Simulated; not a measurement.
All cells below were computed with r2SCAN (plane-wave PAW, no spin polarisation, atoms fixed as given).

Problem. Rank them by formation energy per atom at these unrelaxed geometries, against the elements' usual phases, most negative first.
A.
Li3Sb (500 eV, 7×7×7 mesh on the cell that ran, as a rule the primitive one, fermi-dirac 0.1 eV)
Space group Fm-3m (No. 225). a = 6.542 Å, b = 6.542 Å, c = 6.542 Å, α = 90.00°, β = 90.00°, γ = 90.00°
```
atom  site  symmetry       x       y       z
  Li    8c      -43m  0.2500  0.7500  0.7500
  Sb    4a      m-3m  0.0000  0.0000  0.0000
  Li    4b      m-3m  0.5000  0.0000  0.0000
```
B.
Te2Pd (500 eV, 10×10×7 mesh on the cell that ran, as a rule the primitive one, fermi-dirac 0.1 eV)
Space group P-3m1 (No. 164). a = 4.088 Å, b = 4.088 Å, c = 5.195 Å, α = 90.00°, β = 90.00°, γ = 120.00°
```tsv
atom	site	symmetry	x	y	z
Pd	1a	-3m.	0.0000	0.0000	0.0000
Te	2d	3m.	0.6667	0.3333	0.2500
```
C.
Rb2SbCl6 (500 eV, 6×6×6 mesh on the cell that ran, as a rule the primitive one, fermi-dirac 0.1 eV)
```cif
data_structure
_symmetry_space_group_name_H-M 'Fm-3m'
_symmetry_Int_Tables_number 225
_cell_length_a 10.1213
_cell_length_b 10.1213
_cell_length_c 10.1213
_cell_angle_alpha 90.000
_cell_angle_beta 90.000
_cell_angle_gamma 90.000
_cell_volume 1036.84
loop_
_atom_site_label
_atom_site_type_symbol
_atom_site_symmetry_multiplicity
_atom_site_Wyckoff_symbol
_atom_site_fract_x
_atom_site_fract_y
_atom_site_fract_z
_atom_site_occupancy
Sb1 Sb 4 a 0.00000 0.00000 0.00000 1
Cl1 Cl 24 e 0.23970 0.00000 0.00000 1
Rb1 Rb 8 c 0.25000 0.75000 0.75000 1
```

Solution. C (-1.54 eV), A (-0.73 eV), B (-0.32 eV).

Origins: Li3Sb, a database entry at a rescaled volume; Te2Pd, a database entry at a rescaled volume; Rb2SbCl6, a database entry at a rescaled volume. Caveats for one or more cells: no spin-orbit coupling, which can shift this gap by tenths of an eV; many states at the Fermi level without spin polarisation, so a magnetic state may lie lower; the Fermi level lies in a narrow band between gaps, which spin or distortion may split.

Run times: 3 timed runs behind this (inputs of 3 to 9 atoms) needed 22 to 97 s of wall time each, on one thread (processor not recorded). The program was a development build.
